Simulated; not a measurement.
# TaN (P6_3/mmc): notebook, part 2 of 2

Earlier steps stand in the parts before.

### 5 Single point, LDA+U, collinear spin, program default start

File input.yaml:

```yaml
crystal:
  lattice:
    - [3.04800184, 0.0, 0.0]
    - [-1.52400092, 2.63964703, 0.0]
    - [0.0, 0.0, 4.91799978]
  atoms:
    - { symbol: Ta, position: [0.0, 0.0, 0.0] }
    - { symbol: Ta, position: [0.0, 0.0, 0.5] }
    - { symbol: "N", position: [0.3333333333, 0.6666666667, 0.25] }
    - { symbol: "N", position: [0.6666666667, 0.3333333333, 0.75] }
hamiltonian:
  xc: lda
  pseudopotentials: { kind: paw }
  hubbard: { sites: [{ species: Ta, l: d, u_eff: 6.0 }] }
magnetization:
  spin_polarized: true
kpoints:
  mp_grid: { grid: [7, 7, 4] }
scf:
  occupations: { method: gaussian, width: 0.05 }
output:
  forces: true
  stress: true
  eigenvalues: true
```

Started as:

```sh
$ dft run input.yaml --threads 2 --pin off --max-ram 5632MiB --backend cpu --events-out ev --progress --plain --runs-dir out
```

Run time: 99 s. Hardware: 2 threads of Arm Neoverse V2, shared host; peak memory 0.79 GiB.

The run converged. Its results:

| Item | Value |
| --- | --- |
| Free energy | -20101.6673 eV |
| Pressure | 55.6 GPa |
| Largest force | 0.233 eV/Å |
| Band gap on the k mesh | none (metal or under the smearing width) |
| Net moment | -1.46 μB per cell |
| Absolute moment | 1.51 μB per cell |
| Site moments | Ta -0.32; N -0.03 μB |

Forces on the atoms (eV/Å):
```
Ta   0.000  0.000  0.000
Ta   0.000  0.000  0.000
N   -0.202  0.117  0.000
N    0.202 -0.117  0.000
```

Stress tensor (GPa, compression positive):
```
 22.68  -0.48  -0.14
 -0.48  22.13  -0.24
 -0.14  -0.24 121.93
```

Levels at points of the mesh, in eV from the Fermi level:
Spin up:
| k point | band 15 | band 16 | band 17 | band 18 | band 19 | band 20 |
| --- | --- | --- | --- | --- | --- | --- |
| (0.00, 0.00, 0.00) | -3.55 | -3.53 | -3.52 | -0.60 | 0.04 | 0.65 |
| (0.00, 0.00, -0.50) | -5.88 | -5.88 | -0.32 | -0.32 | 1.26 | 1.26 |
Spin down:
| k point | band 17 | band 18 | band 19 | band 20 | band 21 | band 22 |
| --- | --- | --- | --- | --- | --- | --- |
| (0.00, 0.00, 0.00) | -3.61 | -3.60 | -2.01 | -1.63 | -0.11 | 2.62 |
| (0.00, 0.00, -0.50) | -1.92 | -1.92 | -0.30 | -0.30 | 0.16 | 0.16 |

Eigenvalues of the final occupation matrices:
```csv
site,spin,trace,eigenvalues
site 1,1,1.56,0.18 0.23 0.29 0.29 0.56
site 1,2,2.25,0.30 0.32 0.37 0.50 0.75
site 2,1,1.56,0.18 0.23 0.29 0.29 0.56
site 2,2,2.25,0.30 0.32 0.37 0.50 0.75
```

Caveat: the magnetic or orbital state may not be the lowest; the pressure on the cell as given is tens of GPa; the pressure holds a Pulay correction of +0.7 GPa for the finite cutoff; the PAW data sets come from PBE, with cores solved anew for the run's functional, which leaves a small shift of forces and pressure. The state reached can hang on the start; a lower one may exist.

### 6 Single point, LDA+U, collinear spin, random start

input.yaml: that of step 5 with these lines changed.

```diff
@@ -6,4 +6,4 @@
   atoms:
-    - { symbol: Ta, position: [0.0, 0.0, 0.0] }
-    - { symbol: Ta, position: [0.0, 0.0, 0.5] }
+    - { symbol: Ta, position: [0.0, 0.0, 0.0], spin: -0.17 }
+    - { symbol: Ta, position: [0.0, 0.0, 0.5], spin: -0.41 }
     - { symbol: "N", position: [0.3333333333, 0.6666666667, 0.25] }
@@ -24 +24,5 @@
   eigenvalues: true
+  write_density: true
+  write_potential: true
+  elf: true
+  volumetric_format: npy
```

Potentials or basis: built-in PAW.

Started as:

```sh
$ dft run input.yaml --threads 2 --pin off --max-ram 5632MiB --backend cpu --events-out ev --progress --plain --runs-dir out
```

The program printed:

```text
Warning: RAYON_NUM_THREADS=2 ignored (pool sized by the plan → 2); use --threads N
Ta: projections on atomic orbitals take those of the free atom [Kr 4d10 4f14] 5s2 5p6 5d3 6s2, of charge +0.00 (hamiltonian.pseudopotentials.projection_atoms); the dataset's partial waves leave at most 6.0e-5 of an orbital's norm unspanned inside its sphere
N: projections on atomic orbitals take those of the free atom [He] 2s2 2p3, of charge +0.00 (hamiltonian.pseudopotentials.projection_atoms); the dataset's partial waves leave at most 9.3e-9 of an orbital's norm unspanned inside its sphere
Engine: dft, aarch64-unknown-linux-gnu
Pseudopotentials: kind: paw
Pseudopotential: Ta, paw, valence charge 13, recommended cutoff 420 eV (normal), Ta.paw
Pseudopotential: N, paw, valence charge 5, recommended cutoff 420 eV (normal), N.paw
Functional definition: SPW92
  exchange = slater_x
  correlation = pw_c
Crystal: 4 atoms, lattice volume = 39.569 Å³
Basis set: ecut = 420 eV, 785 PW (Γ)
Bands: 23, of which v1, the nominal top of the filled ones, is band 18 counted from 1 (17 counted from 0)
Symmetry: 12 space group operations
Space group: P-3m1 (ITA 164), of the structure as read, at distance tolerance 3.4e-5 Å
Magnetic group: BNS 164.85 (UNI 1315), of the structure as read, at distance tolerance 3.4e-5 Å
k-points: 28 of 196
Non-local potential: Ta, projectors of the file, l = 0: 3, l = 1: 2, l = 2: 2, l = 3: 1
Non-local potential: N, projectors of the file, l = 0: 2, l = 1: 2, l = 2: 1
PAW form: soft (Blöchl's): semilocal exchange-correlation on the pseudo side does not see the compensation charge
[... 192 lines left out ...]
  E_nonlocal   = 139.261061
  E_hartree    = 407.070597
  E_xc         = -561.584305
  E_vxc        = -571.597568  (∫ρ·V_xc dr)
  E_hubbard    = 12.518273  (on-site DFT+U / exact-exchange correction)
  E_vhub       = 2.263650  (the Hubbard potential's part of the band-sum identity)
  E_paw        = -16538.611327  (= ΣΔE_a)
  E_vpaw       = -281.639117  (= ΣTr[D̂ρ^β])
  E_aug_tail   = 0.000526  (compensation charges beyond the density's cutoff)
  E_ewald      = -3418.625152
  E_core_change = 0.677894  (= ΣΔE_core)
  E_smearing   = -0.000591  (= −TS)
  E_closure    = -0.000000  (closes the sum)
  Σ components = -20101.671132   (vs F -20101.671132, Δ=0.00e0)
--- Forces (eV/Å), atoms counted from 1 ---
  atom   1  Ta     0.00000000     0.00000000     0.00000000
  atom   2  Ta     0.00000000    -0.00000000     0.00000000
  atom   3  N     -0.24285980     0.14021517     0.00000340
  atom   4  N      0.24285980    -0.14021517    -0.00000340
  max |Σ_I F_I| component: 2.78e-17 eV/Å
--- Stress (GPa, compression-positive) ---
       25.926801       1.283417       0.000060
        1.283417      27.408764      -0.000035
        0.000060      -0.000035     111.990481
  P = ⅓ Tr σ = 55.1087 GPa (551.087 kbar)
--- Band table (eV; the first three rows and the last of 120) ---
  k-point 0 ↑: bands = ["-46.3941", "-46.0758", "-14.6121", "-12.8972", "-12.7823", "-12.5146", "-12.3462", "-11.5451", "4.0436", "7.5842", "12.5175", "15.3040", "15.4422", "17.0980", "19.2762", "19.3175", "19.3229", "20.0405", "21.6082", "23.1854", "23.2502", "25.6508", "26.9775"]
  k-point 1 ↑: bands = ["-46.3525", "-46.1157", "-14.2300", "-12.8452", "-12.7401", "-12.5681", "-12.4168", "-12.0399", "4.4848", "6.8606", "13.4783", "15.6725", "15.8227", "17.0155", "18.1856", "18.3470", "19.6379", "20.6243", "22.1332", "24.0674", "24.1524", "26.1473", "26.5995"]
  k-point 2 ↑: bands = ["-46.2858", "-46.1809", "-13.2682", "-13.2140", "-12.7509", "-12.6841", "-12.6639", "-12.3975", "5.5605", "5.5744", "15.3651", "15.4174", "16.5734", "16.8578", "16.8759", "16.8832", "21.0552", "22.4231", "22.7698", "23.1494", "23.9473", "24.5914", "27.9210"]
  k-point 59 ↓: bands = ["-46.2985", "-46.0546", "-14.0322", "-13.5556", "-13.0948", "-13.0284", "-12.7244", "-11.9637", "6.0076", "7.1875", "13.0167", "14.5612", "15.7470", "16.7390", "17.3746", "17.9565", "18.6723", "22.6372", "24.3085", "25.7756", "27.4305", "27.7361", "27.9958"]
Occupation matrices written to <dir>
```

rho_z.tsv:

```text
# z_ang	rho[e/angstrom^3]	rho_spin[e/angstrom^3]
# format = dft-planar-average/11
# lattice	3.048001843	0.000000000	0.000000000
# lattice	-1.524000922	2.639647027	0.000000000
# lattice	0.000000000	0.000000000	4.917999780
# sites	4
# site	73	0.000000000	0.000000000	0.000000000
# site	73	0.000000000	0.000000000	2.458999890
# site	7	-0.000000000	1.759764685	1.229499945
# site	7	1.524000922	0.879882342	3.688499835
0.000000	1.201541e0	2.488468e-2
0.136611	1.180862e0	2.633361e-2
0.273222	1.110826e0	2.824821e-2
0.409833	9.900776e-1	2.643708e-2
0.546444	8.512291e-1	1.999200e-2
0.683056	7.508599e-1	1.186466e-2
[... 28 lines left out ...]
4.644778	1.110826e0	2.824821e-2
4.781389	1.180862e0	2.633361e-2
```

Run time: 2.1 min. Hardware: 2 threads of Arm Neoverse V2, shared host; peak memory 0.76 GiB.

Results:

```
Free energy            : -20101.6711 eV
Pressure               : 55.1 GPa
Largest force          : 0.280 eV/Å
Band gap on the k mesh : none (metal or under the smearing width)
Net moment             : 0.00 μB per cell
Absolute moment        : 0.95 μB per cell
Site moments           : Ta +0.15, -0.15; N +0.00 μB
```

Forces in eV/Å, atoms in the order of the input:
```
Ta   0.000  0.000  0.000
Ta   0.000  0.000  0.000
N   -0.243  0.140  0.000
N    0.243 -0.140  0.000
```

Stress tensor (GPa, compression positive):
```
 25.93   1.28   0.00
  1.28  27.41   0.00
  0.00   0.00 111.99
```

Eigenvalues of the final occupation matrices:
```
  site  spin  trace               eigenvalues
site 1     1   2.06  0.22 0.31 0.31 0.47 0.75
site 1     2   1.74  0.19 0.30 0.31 0.37 0.57
site 2     1   1.74  0.19 0.30 0.31 0.37 0.57
site 2     2   2.06  0.22 0.31 0.31 0.47 0.75
```

Caveat: the magnetic or orbital state may not be the lowest; the pressure on the cell as given is tens of GPa; the pressure holds a Pulay correction of +0.7 GPa for the finite cutoff; the PAW data sets come from PBE, with cores solved anew for the run's functional, which leaves a small shift of forces and pressure; the starting moments weren't kept. Spin-orbit coupling is left out, which matters for the levels of Ta.

### 7 Summary

```csv
level,spin,U,cutoff (eV),gap on the mesh (eV),pressure (GPa),moment (μB),largest force (eV/Å)
LDA+U,"collinear, random start",Ta d U = 2 eV,420,none,42.8,0.00,-
r2SCAN+U,"collinear, ferromagnetic start",Ta d U = 6 eV,500,none,76.9,1.62,0.51
LDA+U,"collinear, program default start",Ta d U = 6 eV,420,none,55.6,1.46,0.23
LDA+U,"collinear, random start",Ta d U = 6 eV,420,none,55.1,0.00,0.28
```

Alike in all rows: task single point; potentials or basis built-in PAW; cell as given; k mesh 7 × 7 × 4; smearing gaussian 0.05 eV.

Every run on the cell as given and a fine mesh finds a metal. The pressure there spans 42.8 GPa (LDA+U) to 76.9 GPa (r2SCAN+U); a positive pressure means that this level wants a larger cell, a negative one a smaller.

Caveats: the magnetic or orbital state may not be the lowest; the pressure on the cell as given is tens of GPa; the PAW data sets come from PBE, with cores solved anew for the run's functional, which leaves a small shift of forces and pressure; the starting moments weren't kept (some runs).

Absolute energies hang on the potentials; compare differences alone.
